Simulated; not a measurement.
Ta2PdS6: relaxation

The input file (plane waves):

```yaml
crystal:
  lattice:
    - [0.0, 3.252243, 0.0]
    - [5.857913, -1.626121, 0.0]
    - [-1.563124, 1.626121, -8.931888]
  atoms:
    - { symbol: S, position: [0.01129, 0.78154, 0.75896] }
    - { symbol: S, position: [0.98871, 0.21846, 0.24104] }
    - { symbol: Pd, position: [0.0, 0.0, 0.0] }
    - { symbol: S, position: [0.78096, 0.68914, 0.12722] }
    - { symbol: S, position: [0.21904, 0.31086, 0.87278] }
    - { symbol: Ta, position: [0.31514, 0.92395, 0.29367] }
    - { symbol: Ta, position: [0.68486, 0.07605, 0.70633] }
    - { symbol: S, position: [0.34127, 0.22245, 0.53991] }
    - { symbol: S, position: [0.65873, 0.77755, 0.46009] }
  symmetry: { tolerance: 0.0003 }
kpoints:
  mp_grid: { grid: [6, 6, 6], shift: [0, 0, 0] }
magnetization:
  spin_polarized: false
scf:
  occupations: { method: fermi_dirac }
  lower_state_search: "off"
hamiltonian:
  pseudopotentials: { kind: paw }
  xc: pbe
basis:
  ecutwfc: 420
  fft_grid_basis: typed
relax:
  max_steps: 80
  cell: { p_target: 0.0 }
  f_tol: 0.03
output:
  forces: true
  stress: true
  eigenvalues: true
  bader: false
  populations: true
  elf: true
  write_potential: true
  volumetric_format: npy
  dos:
    e_range: [-12, 8]
    de: 0.05
    projected: { site_lists: { Pd: [Pd], S: [S], Ta: [Ta] } }
  write_density: true
checkpoint:
  read: saved_state
```

Run with:

```bash
dft run input.yaml --threads 2 --pin off --max-ram 3584MiB --backend cpu --events-out ev --progress --plain --runs-dir out
```

Origin of the cell: a database entry, scaled a little.

The smearing width isn't typed, so it takes its default of 0.1 eV.

The saved state is a converged single point of the same cell.

Steps («new basis» is an SCF on plane waves selected anew at the same cell):

```json
{"step": "1", "ΔF (meV/atom)": "0.0", "max force component (eV/Å)": "0.337", "P (GPa)": "4.81", "volume (Å³)": "170.16", "SCF iterations": "6", "step was": "accepted"}
{"step": "2", "ΔF (meV/atom)": "-16.5", "max force component (eV/Å)": "0.191", "P (GPa)": "-0.49", "volume (Å³)": "186.17", "SCF iterations": "8", "step was": "accepted"}
{"step": "3", "ΔF (meV/atom)": "-22.1", "max force component (eV/Å)": "0.060", "P (GPa)": "0.06", "volume (Å³)": "187.99", "SCF iterations": "7", "step was": "accepted"}
{"step": "4", "ΔF (meV/atom)": "-24.3", "max force component (eV/Å)": "0.066", "P (GPa)": "0.27", "volume (Å³)": "194.00", "SCF iterations": "7", "step was": "accepted"}
{"step": "5", "ΔF (meV/atom)": "-24.5", "max force component (eV/Å)": "0.035", "P (GPa)": "-0.12", "volume (Å³)": "196.82", "SCF iterations": "7", "step was": "accepted"}
{"step": "6", "ΔF (meV/atom)": "-24.5", "max force component (eV/Å)": "0.010", "P (GPa)": "0.01", "volume (Å³)": "196.70", "SCF iterations": "5", "step was": "accepted"}
{"step": "7", "ΔF (meV/atom)": "-26.1", "max force component (eV/Å)": "0.010", "P (GPa)": "0.10", "volume (Å³)": "196.70", "SCF iterations": "8", "step was": "new basis"}
{"step": "8", "ΔF (meV/atom)": "-26.5", "max force component (eV/Å)": "0.019", "P (GPa)": "0.04", "volume (Å³)": "199.73", "SCF iterations": "7", "step was": "accepted"}
{"step": "9", "ΔF (meV/atom)": "-26.7", "max force component (eV/Å)": "0.059", "P (GPa)": "0.04", "volume (Å³)": "202.91", "SCF iterations": "9", "step was": "accepted"}
{"step": "10", "ΔF (meV/atom)": "-26.8", "max force component (eV/Å)": "0.004", "P (GPa)": "0.00", "volume (Å³)": "205.76", "SCF iterations": "7", "step was": "accepted"}
{"step": "11", "ΔF (meV/atom)": "-26.7", "max force component (eV/Å)": "0.010", "P (GPa)": "0.04", "volume (Å³)": "207.59", "SCF iterations": "10", "step was": "accepted"}
{"step": "12", "ΔF (meV/atom)": "-26.7", "max force component (eV/Å)": "0.002", "P (GPa)": "0.00", "volume (Å³)": "207.97", "SCF iterations": "7", "step was": "accepted"}
{"step": "13", "ΔF (meV/atom)": "-27.0", "max force component (eV/Å)": "0.002", "P (GPa)": "0.00", "volume (Å³)": "207.97", "SCF iterations": "6", "step was": "new basis"}
```

Before:

Space group C2/m (No. 12); the run's cell has a = 3.252 Å, b = 6.079 Å, c = 9.212 Å, α = 102.16°, β = 79.83°, γ = 105.51°. Shortest distances: Pd–S 2.32 Å, S–Ta 2.47 Å, S–S 2.97 Å, Pd–Ta 3.22 Å, Pd–Pd 3.25 Å, Ta–Ta 3.25 Å.

After:

Space group C2/m (No. 12); the run's cell has a = 3.288 Å, b = 7.155 Å, c = 9.301 Å, α = 99.13°, β = 79.82°, γ = 103.28°. Shortest distances: Pd–S 2.35 Å, S–Ta 2.49 Å, S–S 3.00 Å, Pd–Ta 3.24 Å, Pd–Pd 3.29 Å, Ta–Ta 3.29 Å.

```
CELL_PARAMETERS angstrom
0.00000 3.28768 0.00000
6.95869 -1.64384 -0.25757
-1.46412 1.64384 -9.03629
ATOMIC_POSITIONS crystal
S 0.02446 0.81550 0.76657
S 0.97554 0.18450 0.23343
Pd 0.00000 0.00000 0.00000
S 0.79925 0.73636 0.13785
S 0.20075 0.26364 0.86215
Ta 0.32035 0.93544 0.29473
Ta 0.67965 0.06456 0.70527
S 0.32685 0.18620 0.53250
S 0.67315 0.81380 0.46750
```

```
Free energy lowered by  : 27.0 meV/atom
Volume change           : 22.22 %
Final pressure          : 0.00 GPa
Relaxation steps listed : 13
```

Caveats: no dispersion correction, so spacings can come out too large where layers or molecules are weakly bound; no moments, though an odd count or open d shells may carry them; no spin-orbit coupling, though heavy elements are present; the k mesh is coarse if the cell is a metal; the relaxation held the start's symmetry, so the end may be a saddle point.

Time: 4 min on 2 threads of Intel(R) Xeon(R) Platinum 8375C CPU @ 2.90GHz (Ice Lake) (shared host), peak memory 0.87 GiB, from a saved density.
